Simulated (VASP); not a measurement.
# AlAs (P6_3mc) in VASP: settings compared

One crystal, AlAs, is run at these levels: HF+D3, LDA; tasks: single point, relaxation of cell and atoms.

All numbers are computed with VASP 6.6.1; they aren't measurements. Logs are shortened: lines on timing, memory, paths and dates and some standing lists are left out, and cuts for length are marked.

## 1. The crystal as given

It takes space group P6_3mc (No. 186, hexagonal). The conventional cell has a = 4.002 Å, b = 4.002 Å, c = 6.578 Å, α = 90.00°, β = 90.00°, γ = 120.00°. As (site symmetry 3m) is surrounded by 4 Al at 2.45 to 2.46 Å. Al (site symmetry 3m) has 4 As at 2.45 to 2.46 Å as nearest neighbours.

Measurements of this composition are mostly on another form, of space group No. 216.

## 2. Single point, HF+D3

File run.py:

```python
from ase.calculators.vasp import Vasp
from ase.dft.bandgap import bandgap
from ase.io import read

atoms = read('AlAs.cif', primitive_cell=True, subtrans_included=False)
calc = Vasp(
    directory='calc',
    xc='hf',
    pp='PBE',
    setups='materialsproject',
    prec='Normal',
    encut=700,
    ediff=1e-06,
    ismear=0,
    sigma=0.01,
    lreal=False,
    lasph=True,
    nelm=80,
    algo='Normal',
    isif=2,
    lwave=False,
    lcharg=False,
    precfock='Fast',
    ivdw=11,
    kpts=[5, 5, 3],
    gamma=True,
    nbands=16,
)
atoms.calc = calc

print('energy (eV):', atoms.get_potential_energy())
print('free energy (eV):', atoms.get_potential_energy(force_consistent=True))
print('forces (eV/A):')
print(atoms.get_forces())
print('stress (eV/A^3, Voigt):', atoms.get_stress())
print('Fermi level (eV):', calc.get_fermi_level())
gap, top, bottom = bandgap(calc)
print('band gap (eV):', gap, 'from (spin, k, band)', top, 'to', bottom)
```

File AlAs.cif:

```cif
data_AlAs
_cell_length_a 4.00239405
_cell_length_b 4.00239405
_cell_length_c 6.57780500
_cell_angle_alpha 90.00000000
_cell_angle_beta 90.00000000
_cell_angle_gamma 120.00000000
_space_group_name_H-M_alt 'P6_3mc'
_space_group_name_Hall 'P 6c -2c'
_space_group_IT_number 186
loop_
_space_group_symop_operation_xyz
'x,y,z'
'x-y,x,z+1/2'
'-y,x-y,z'
'-x,-y,z+1/2'
'-x+y,-x,z'
'y,-x+y,z+1/2'
'y,x,z+1/2'
'x,x-y,z'
'x-y,-y,z+1/2'
'-y,-x,z'
'-x,-x+y,z+1/2'
'-x+y,y,z'
loop_
_atom_site_label
_atom_site_type_symbol
_atom_site_symmetry_multiplicity
_atom_site_Wyckoff_symbol
_atom_site_fract_x
_atom_site_fract_y
_atom_site_fract_z
_atom_site_occupancy
As1 As 2 b 0.6666666667 0.3333333333 0.8753170000 1
Al1 Al 2 b 0.6666666667 0.3333333333 0.5006830000 1
```

Potentials or basis: VASP PAW PBE potentials, release 64 (As, Al).

Command:

```
python run.py
```

What it wrote:

```text
energy (eV): -38.60905554
free energy (eV): -38.60905554
forces (eV/A):
[[-0.         -0.         -0.03469616]
 [ 0.         -0.         -0.03469616]
 [ 0.         -0.          0.03469616]
 [-0.          0.          0.03469616]]
stress (eV/A^3, Voigt): [-0.00112615 -0.00112615 -0.00341079 -0.         -0.         -0.        ]
Fermi level (eV): 1.97043752
band gap (eV): 6.7612000000000005 from (spin, k, band) (0, np.int64(0), np.int64(7)) to (0, np.int64(0), np.int64(8))
```

OUTCAR:

```text
AEXX = 1.000000
   ENCUT = 700.000000
   EDIFF = 1.00e-06
   PREC = Normal
   PRECFOCK = Fast
   ISIF = 2
   ISMEAR = 0
   NELM = 80
   IVDW = 11
   LASPH = .TRUE.
   LHFCALC = .TRUE.
   LREAL = .FALSE.
 IVDW          = 11

 ion  position               nearest neighbor table
   1  0.667  0.333  0.875-   4 2.45   4 2.45   4 2.45   3 2.46
   2  0.333  0.667  0.375-   3 2.45   3 2.45   3 2.45   4 2.46
   3  0.667  0.333  0.501-   2 2.45   2 2.45   2 2.45   1 2.46
   4  0.333  0.667  0.001-   1 2.45   1 2.45   1 2.45   2 2.46

  LATTYP: Found a hexagonal cell.
 ALAT       =     4.0023940500
 C/A-ratio  =     1.6434676141

  Lattice vectors:

 A1 = (   4.0023940500,   0.0000000000,   0.0000000000)
 A2 = (  -2.0011970250,   3.4661749233,   0.0000000000)
 A3 = (   0.0000000000,   0.0000000000,   6.5778050000)

Analysis of symmetry for initial positions (statically):
=====================================================================
 Subroutine PRICEL returns:
 Original cell was already a primitive cell.

 Routine SETGRP: Setting up the symmetry group for a
 hexagonal supercell.

 Subroutine GETGRP returns: Found 12 space group operations
 (whereof  6 operations were pure point group operations)
 out of a pool of 24 trial point group operations.

The static configuration has the point symmetry C_3v.
 The point group associated with its full space group is C_6v.

[... 135 lines left out ...]
   HFSCREEN=    0.0000 screening length (either q_TF or 0.3 A-1)
   HFSCREENC=   0.0000 screening length for correlation (either q_TF or 0.3 A-1)
   ENCUTFOCK=  -1.0 apply spherical cutoff to Coloumb kernel
   IVDW    =    11    specifies the selected vdW correction
   LEPSILON=     F    determine dielectric tensor
   LRPA    =     F    only Hartree local field effects (RPA)
 non-spin polarized calculation
 Gauss-broadening in eV      SIGMA  =   0.01
  energy-cutoff  :      700.00
  volume of cell :       91.25
 maximum number of plane-waves:      3859
  NGX = 20; NGY = 20; NGZ = 32

 number of electron      16.0000001 magnetization

 Free energy of the ion-electron system (eV)
  ---------------------------------------------------
  ext. energy  EPLUGINS =         0.00000000
  ---------------------------------------------------
  free energy    TOTEN  =       -37.10253652 eV

  energy without entropy =      -37.10253652  energy(sigma->0) =      -37.10253652

 E-fermi :   1.9704     XC(G=0):   0.0000

 val. band max:        1.8675894071   @ k =   0.0000   0.0000   0.0000
 cond. band min:       8.6288014133   @ k =   0.0000   0.0000   0.0000
 fundamental gap:      6.7612120062
 Fermi energy:         1.9704375217

 k-point     1 :       0.0000    0.0000    0.0000
  band No.  band energies     occupation
      1     -15.2869      2.00000
      2     -13.1233      2.00000
      3      -6.4414      2.00000
      4       0.5548      2.00000
      5       0.5548      2.00000
      6       1.7180      2.00000
[... 167 lines left out ...]
      3      -6.4859      2.00000
      4      -6.0282      2.00000
      5      -2.5021      2.00000
      6      -1.4759      2.00000
[... 8 lines left out ...]
     15      16.8426      0.00000
     16      17.1808      0.00000

------------------------ aborting loop because EDIFF is reached ----------------------------------------

 Edisp (eV)   -1.50652

 E8    (eV) :    -1.1211

  FORCE on cell =-STRESS in cart. coord.  units (eV):
  Direction    XX          YY          ZZ          XY          YZ          ZX
  --------------------------------------------------------------------------------------
  -------------------------------------------------------------------------------------
  Total       0.10277     0.10277     0.31125     0.00000    -0.00000     0.00000
  in kB       1.80428     1.80428     5.46468     0.00000    -0.00000     0.00000
  external pressure =        3.02 kB  Pullay stress =        0.00 kB

 VOLUME and BASIS-vectors are now :
 -----------------------------------------------------------------------------
  energy-cutoff  :      700.00
  volume of cell :       91.25
      direct lattice vectors                 reciprocal lattice vectors
     4.002394050  0.000000000  0.000000000     0.249850461  0.144251231  0.000000000
    -2.001197025  3.466174923  0.000000000     0.000000000  0.288502462  0.000000000
     0.000000000  0.000000000  6.577805000     0.000000000  0.000000000  0.152026398

 POSITION                                       TOTAL-FORCE (eV/Angst)
 -----------------------------------------------------------------------------------
      2.00120      1.15539      5.75766        -0.000000     -0.000000     -0.034696
      0.00000      2.31078      2.46876         0.000000     -0.000000     -0.034696
      2.00120      1.15539      3.29340         0.000000     -0.000000      0.034696
      0.00000      2.31078      0.00449        -0.000000      0.000000      0.034696
 -----------------------------------------------------------------------------------
    total drift:                               -0.000001      0.000000      0.000586

  FREE ENERGIE OF THE ION-ELECTRON SYSTEM (eV)
  ---------------------------------------------------
  free  energy   TOTEN  =       -38.6090555364 eV

  energy  without entropy=      -38.6090555364  energy(sigma->0) =      -38.60905554
```

INCAR:

```text
AEXX = 1.000000
AGGAC = 0.000000
ALDAC = 0.000000
ENCUT = 700.000000
SIGMA = 0.010000
EDIFF = 1.00e-06
ALGO = Normal
PREC = Normal
PRECFOCK = Fast
ISIF = 2
ISMEAR = 0
NBANDS = 16
NELM = 80
IVDW = 11
LASPH = .TRUE.
LCHARG = .FALSE.
LHFCALC = .TRUE.
LWAVE = .FALSE.
LREAL = .FALSE.
```

Run time: 9.3 min. Hardware: 1 thread of Intel Xeon 6975P-C (Granite Rapids), shared host; peak memory 0.22 GiB.

What came out:

| Item | Value |
| --- | --- |
| Free energy | -38.6091 eV |
| Pressure | 0.3 GPa |
| Largest force | 0.035 eV/Å |
| Band gap on the k mesh | 6.76 eV, direct |
| Dispersion energy per atom | -0.377 eV |

Forces on the atoms (eV/Å):
```
As   0.000  0.000 -0.035
As   0.000  0.000 -0.035
Al   0.000  0.000  0.035
Al   0.000  0.000  0.035
```

Levels at points of the mesh, in eV from the valence-band top:
```csv
k point,band 5,band 6,band 7,band 8,band 9,band 10,band 11,band 12
"(0.00, 0.00, 0.00)",-1.31,-0.15,0.00,0.00,6.76,7.00,10.75,10.75
```

Caveat: the PAW data sets were made with another functional, which shifts forces and pressure a little; an odd mesh through Γ misses points on the zone boundary, where band edges often lie.

## 3. Relaxation of cell and atoms, LDA (cell strained at random at fixed volume)

File INCAR:

```
  PREC = Accurate
  ENCUT = 600
  EDIFF = 1E-7
  ISMEAR = -5
  SIGMA = 0.1
  LREAL = F
  LASPH = T
  NELM = 100
  ALGO = VeryFast
  ISIF = 3
  LWAVE = F
  LCHARG = F
  GGA = CA
  IBRION = 2
  NSW = 40
  EDIFFG = -0.02
```

File KPOINTS:

```
Automatic mesh
0
Gamma
  8 8 4
```

File POSCAR:

```
AlAs
1.0
    4.0041830000     -0.0291560000     -0.0053060000
   -2.0273410000      3.4550490000      0.0838130000
   -0.0087210000      0.1540170000      6.6279830000
As Al
2 2
Cartesian
    1.9860413606      1.2670593649      5.8259865289
   -0.0201061398      2.3514525318      2.5417013623
    1.9893085438      1.2093593602      3.3429187457
   -0.0168389566      2.2937525271      0.0586335791
```

Potentials or basis: VASP PAW LDA potentials, release 64 (As, Al).

Command:

```
cat potpaw_LDA.64/As/POTCAR potpaw_LDA.64/Al/POTCAR > POTCAR
mpirun -np 1 vasp_std > vasp.out
```

OUTCAR:

```text
PREC = Accurate
   ENCUT = 600
   EDIFF = 1E-7
   ISMEAR = -5
   LREAL = F
   LASPH = T
   NELM = 100
   ISIF = 3
   GGA = CA
   IBRION = 2
   NSW = 40
   EDIFFG = -0.02

 ion  position               nearest neighbor table
   1  0.667  0.333  0.875-   4 2.40   4 2.46   3 2.48   4 2.49
   2  0.333  0.667  0.375-   3 2.42   3 2.45   3 2.48   4 2.48
   3  0.667  0.333  0.501-   2 2.42   2 2.45   2 2.48   1 2.48
   4  0.333  0.667  0.001-   1 2.40   1 2.46   2 2.48   1 2.49

  LATTYP: Found a triclinic cell.
 ALAT       =     4.0068066764
 B/A-ratio  =     0.9873474927
 C/A-ratio  =     1.6546288619
 COS(alpha) =     0.0392993557
 COS(beta)  =     0.0416096195
 COS(gamma) =     0.4943090232

  Lattice vectors:

 A1 = (   2.0273410000,  -3.4550490000,  -0.0838130000)
 A2 = (  -1.9768420000,  -3.4258930000,  -0.0785070000)
 A3 = (   0.0087210000,  -0.1540170000,  -6.6279830000)

Analysis of symmetry for initial positions (statically):
=====================================================================
 Subroutine PRICEL returns:
 Original cell was already a primitive cell.

 Routine SETGRP: Setting up the symmetry group for a
 triclinic supercell.

 Subroutine GETGRP returns: Found  1 space group operations
 (whereof  1 operations were pure point group operations)
 out of a pool of  2 trial point group operations.

The static configuration has the point symmetry C_1 .

Analysis of symmetry for dynamics (positions and initial velocities):
=====================================================================
 Subroutine PRICEL returns:
 Original cell was already a primitive cell.

 Routine SETGRP: Setting up the symmetry group for a
 triclinic supercell.

 Subroutine GETGRP returns: Found  1 space group operations
 (whereof  1 operations were pure point group operations)
 out of a pool of  2 trial point group operations.

The dynamic configuration has the point symmetry C_1 .

 Subroutine INISYM returns: Found  1 space group operations
[... 140 lines left out ...]
 maximum number of plane-waves:      3065
   NGX = 15   NGY = 15   NGZ = 27

--------------------------------------- Ionic step        1  -------------------------------------------

 number of electron      16.0000000 magnetization

 Free energy of the ion-electron system (eV)
  ---------------------------------------------------
  ext. energy  EPLUGINS =         0.00000000
  ---------------------------------------------------
  free energy    TOTEN  =       -20.96909965 eV

  energy without entropy =      -20.96909965  energy(sigma->0) =      -20.96909965

------------------------ aborting loop because EDIFF is reached ----------------------------------------

  FORCE on cell =-STRESS in cart. coord.  units (eV):
  Direction    XX          YY          ZZ          XY          YZ          ZX
  --------------------------------------------------------------------------------------
  -------------------------------------------------------------------------------------
  Total       -0.6937739     -0.1203110     -1.4135465      0.5091087     -1.1166934      0.0592561
  in kB      -12.1808401     -2.1123441    -24.8181491      8.9386064    -19.6061915      1.0403812
  external PRESSURE =     -13.0371111 kB  Pullay stress =       0.0000000 kB
[... 177 lines left out ...]
--------------------------------------- Ionic step        6  -------------------------------------------

 number of electron      15.9999999 magnetization

 Free energy of the ion-electron system (eV)
  ---------------------------------------------------
  ext. energy  EPLUGINS =         0.00000000
  ---------------------------------------------------
  free energy    TOTEN  =       -21.01104784 eV

  energy without entropy =      -21.01104784  energy(sigma->0) =      -21.01104784

 E-fermi :   4.0254     XC(G=0):  -9.3191

 val. band max:        3.9889010375   @ k =   0.0000   0.0000   0.0000
 cond. band min:       5.6165779546   @ k =   0.0000   0.5000  -0.0000
 fundamental gap:      1.6276769171
 Fermi energy:         4.0253754864

 k-point     1 :       0.0000    0.0000    0.0000
  band No.  band energies     occupation
      1      -8.0867      2.00000
      2      -6.6449      2.00000
      3      -1.7792      2.00000
      4       2.9977      2.00000
      5       3.0024      2.00000
      6       3.8564      2.00000
      7       3.9854      2.00000
      8       3.9889      2.00000
      9       5.7137      0.00000
     10       5.9790      0.00000
     11       7.9389      0.00000
     12       7.9434      0.00000
[... 331 lines left out ...]
 k-point    24 :       0.2500    0.3750   -0.0000
  band No.  band energies     occupation
      1      -6.3926      2.00000
      2      -6.1202      2.00000
      3      -1.1627      2.00000
      4      -0.7659      2.00000
      5       0.0087      2.00000
      6       0.9908      2.00000
      7       1.5723      2.00000
      8       1.6381      2.00000
      9       6.1702      0.00000
     10       8.7316      0.00000
     11       9.4418      0.00000
     12      10.0160      0.00000

 [... further k-points ...]
[... 5 lines left out ...]
  --------------------------------------------------------------------------------------
  -------------------------------------------------------------------------------------
  Total       -0.0413753     -0.0118286     -0.0155199      0.0119350      0.0030789     -0.0081937
  in kB       -0.7396946     -0.2114674     -0.2774593      0.2133697      0.0550431     -0.1464837
  external PRESSURE =      -0.4095404 kB  Pullay stress =       0.0000000 kB
[... 19 lines left out ...]
  FREE ENERGIE OF THE ION-ELECTRON SYSTEM (eV)
  ---------------------------------------------------
  free  energy   TOTEN  =       -21.0110478443 eV

  energy  without entropy=      -21.0110478443  energy(sigma->0) =      -21.01104784

 reached required accuracy - stopping structural energy minimisation
```

OSZICAR:

```text
N       E                     dE             d eps       ncg     rms          rms(c)
RMM:   1     0.107884772803E+03    0.10788E+03   -0.45891E+03  1584   0.101E+03
RMM:   2     0.151722822713E+02   -0.92712E+02   -0.91671E+02  1584   0.203E+02
RMM:   3    -0.957948530538E+01   -0.24752E+02   -0.25543E+02  1584   0.674E+01
[... 66 lines left out ...]
RMM:   4    -0.210110460875E+02   -0.15342E-05   -0.15182E-04  3195   0.901E-02    0.979E-03
RMM:   5    -0.210110470426E+02   -0.95513E-06   -0.34094E-05  3206   0.440E-02    0.399E-03
RMM:   6    -0.210110477002E+02   -0.65762E-06   -0.66587E-06  3437   0.203E-02    0.237E-03
RMM:   7    -0.210110478247E+02   -0.12448E-06   -0.13060E-06  2993   0.839E-03    0.439E-04
RMM:   8    -0.210110478443E+02   -0.19583E-07   -0.25549E-07  2403   0.367E-03
   6 F= -.21011048E+02 E0= -.21011048E+02  d E =-.174012E-02
```

CONTCAR:

```text
AlAs
   1.00000000000000
     3.9794636308280209   -0.0003330855570247    0.0005407107623657
    -1.9900134023537166    3.4444903485954463    0.0008737372993525
     0.0011212660130012    0.0028258538583426    6.5383926152419551
  As              Al
     2     2
Direct
     0.6668333118209042    0.3338301135150744    0.8752517355461367
     0.3334362289285498    0.6667500843266218    0.3752505636849711
     0.6666755471864423    0.3329279026948019    0.5007535801194927
     0.3330549120641036    0.6664918994635017    0.0007441206494022

  0.00000000E+00  0.00000000E+00  0.00000000E+00
  0.00000000E+00  0.00000000E+00  0.00000000E+00
  0.00000000E+00  0.00000000E+00  0.00000000E+00
  0.00000000E+00  0.00000000E+00  0.00000000E+00
```

It took 3.9 min on 1 thread of Intel Xeon 6975P-C (Granite Rapids), shared host; peak memory 0.33 GiB.

Results:

- Free energy: -21.0110 eV
- Relaxed volume: 22.40 Å³/atom
- Relaxed cell: a = 3.979 Å, b = 3.978 Å, c = 6.538 Å, α = 89.97°, β = 89.98°, γ = 120.02°
- Space group after relaxing (to 0.05 Å): P6_3mc (No. 186)
- Energy gained by relaxing: 10.5 meV/atom
- Ionic steps: 6
- Pressure after relaxing: 0.0 GPa
- Largest force after relaxing: 0.018 eV/Å
- Band gap on the k mesh: 1.63 eV, indirect (least direct gap 1.72 eV)

Forces on the atoms (eV/Å):
```
As  -0.003 -0.013 -0.001
As   0.008 -0.016 -0.001
Al  -0.008  0.016  0.001
Al   0.004  0.013  0.002
```

The path:
| step | energy change (eV) | largest force (eV/Å) | pressure (GPa) | volume (Å³) |
| --- | --- | --- | --- | --- |
| 1 | 0.0000 | 0.3544 | -1.30 | 91.25 |
| 2 | -0.0338 | 0.1980 | 0.65 | 88.80 |
| 3 | -0.0352 | 0.1112 | 0.29 | 89.20 |
| 4 | -0.0394 | 0.0997 | 0.02 | 89.53 |
| 5 | -0.0402 | 0.1076 | -0.15 | 89.75 |
| 6 | -0.0419 | 0.0181 | -0.04 | 89.62 |

Final structure:
```yaml
crystal:
  lattice:
    - [3.97946, -0.00033, 0.00054]
    - [-1.99001, 3.44449, 0.00087]
    - [0.00112, 0.00283, 6.53839]
  atoms:
    - { symbol: As, position: [0.66683, 0.33383, 0.87525] }
    - { symbol: As, position: [0.33344, 0.66675, 0.37525] }
    - { symbol: Al, position: [0.66668, 0.33293, 0.50075] }
    - { symbol: Al, position: [0.33305, 0.66649, 0.00074] }
```

## 4. For comparison

An earlier run on the cell as given: functional PBE; potentials or basis VASP PAW PBE potentials, release 64 (As, Al); cutoff 520 eV; k mesh 8 × 8 × 4; occupations fermi-dirac, width 0.05 eV; no spin polarisation.

* Pressure: 2.3 GPa
* Largest force: 0.011 eV/Å
* Band gap on the k mesh: 1.74 eV, indirect (least direct gap 1.78 eV)

## 5. Summary

```tsv
task	level	potentials or basis	cell	k mesh	cutoff (eV)	smearing	grid for exact exchange (PRECFOCK)	exchange at q = 0	other keys	gap on the mesh (eV)	pressure (GPa)	largest force (eV/Å)
single point	HF+D3	VASP PAW PBE potentials, release 64 (As, Al)	as given	5 × 5 × 3	700	gaussian 0.01 eV	Fast	default	PREC = Normal; ENCUT = 700	6.76	0.3	0.03
relaxation of cell and atoms	LDA	VASP PAW LDA potentials, release 64 (As, Al)	relaxed from: cell strained at random at fixed volume	8 × 8 × 4	600	tetrahedron	-	-	ISMEAR = -5; SIGMA = 0.1; ALGO = VeryFast	1.63	0.0	0.02
single point	PBE	VASP PAW PBE potentials, release 64 (As, Al)	as given	8 × 8 × 4	520	fermi-dirac 0.05 eV	-	-	-	1.74	2.3	0.01
```

Alike in all rows: no spin polarisation.

Caveats: the PAW data sets were made with another functional, which shifts forces and pressure a little (some runs); an odd mesh through Γ misses points on the zone boundary, where band edges often lie (some runs).

Total energies depend on the potentials used, so only differences within one code and one set of settings carry meaning.
